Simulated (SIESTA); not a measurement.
TiC:

```xyz
2
Lattice="0.0000 2.1657 2.1657 2.1657 0.0000 2.1657 2.1657 2.1657 0.0000" Properties=species:S:1:pos:R:3 pbc="T T T"
Ti    0.0000    0.0000    0.0000
C     2.1657    2.1657    2.1657
```

The cell is a database's computed one.

Base run:

| Quantity | Value |
| --- | --- |
| Program | SIESTA 5.4.2 |
| Functional | PBE |
| Potentials or basis | PseudoDojo 0.4 standard (PBE files) |
| Basis | DZP (energy shift 0.003 Ry; two zetas on semicore shells) |
| Grid cutoff | 800 Ry |
| Energy shift | 0.003 Ry |
| k mesh | 11 × 11 × 11 |
| Occupations | fermi-dirac, width 0.05 eV |
| Spin | no spin polarisation |
| Hubbard terms | Ti d U = 8 eV |

Its results: band gap on the k mesh none (metal or under the smearing width); pressure 28.7 GPa.

Question: The run is repeated on the same cell with these changes: hubbard terms from Ti d U = 8 eV to none. What comes out?

Answer: Band gap on the k mesh none (metal or under the smearing width); pressure 1.4 GPa.

Caveats: the basis of atomic orbitals isn't converged, which shifts pressures, moduli and gaps; the pressure on the cell as given is tens of GPa (some runs); U without spin polarisation on a metal has little footing (some runs); the U is typed as a test and isn't derived for this compound (some runs).

Timing: of two timed runs behind this (inputs of 2 atoms), the shorter took 1.7 min of wall time and the longer 12 min, on one thread of Arm Neoverse V1. Launch command: `siesta TiC.fdf > TiC.out 2>&1`. The hosts were shared with other jobs.
